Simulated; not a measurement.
CaGaSiH, DFT, PBEsol, PAW with the program's default frozen-core files, scalar-relativistic, run on 1 thread of Arm Neoverse V1 on a shared host.

The cell comes from COD entry 4124017, which wasn't checked; take it as a given geometry. The listed cell was then made from it by scaling, straining or moving an atom.

Command: `dft run input.yaml --threads 1 --pin off --max-ram 4096MiB --backend cpu --events-out ev --progress --plain --runs-dir out`

```yaml
crystal:
  lattice:
    - [4.0911015028, -0.0204555075, -0.0204555075]
    - [-2.0632657406, 3.5532255847, -0.0074872354]
    - [-0.023814, -0.023814, 4.7628]
  atoms:
    - { symbol: Ca, position: [0.3333333333, 0.6666666667, 0.0] }
    - { symbol: Ga, position: [0.0, 0.0, 0.5568] }
    - { symbol: Si, position: [0.6666666667, 0.3333333333, 0.4337] }
    - { symbol: H, position: [0.0, 0.0, 0.925] }
kpoints:
  mp_grid: { grid: [8, 8, 6] }
scf:
  occupations: { method: fermi_dirac, width: 0.02 }
hamiltonian:
  xc: pbesol
  pseudopotentials: { kind: paw }
output:
  forces: true
  stress: true
  eigenvalues: true
  efg: { contact_densities: true }
```

Task: How large is the problem that the program sets up?

Result: 196 irreducible k-points, 1341 plane waves at Γ, 18 bands.

Task: Estimate the wall time and the peak memory.

Result: 25 s of wall time for 7 SCF iterations, with a peak of 0.57 GiB. Times on shared machines scatter by tens of per cent.

Task: And the same cell and mesh by all-electron PAW (datasets made for this crystal), asked for forces, stress, eigenvalues, efg, on the same hardware?

Result: 89 s, peak memory 1.6 GiB.
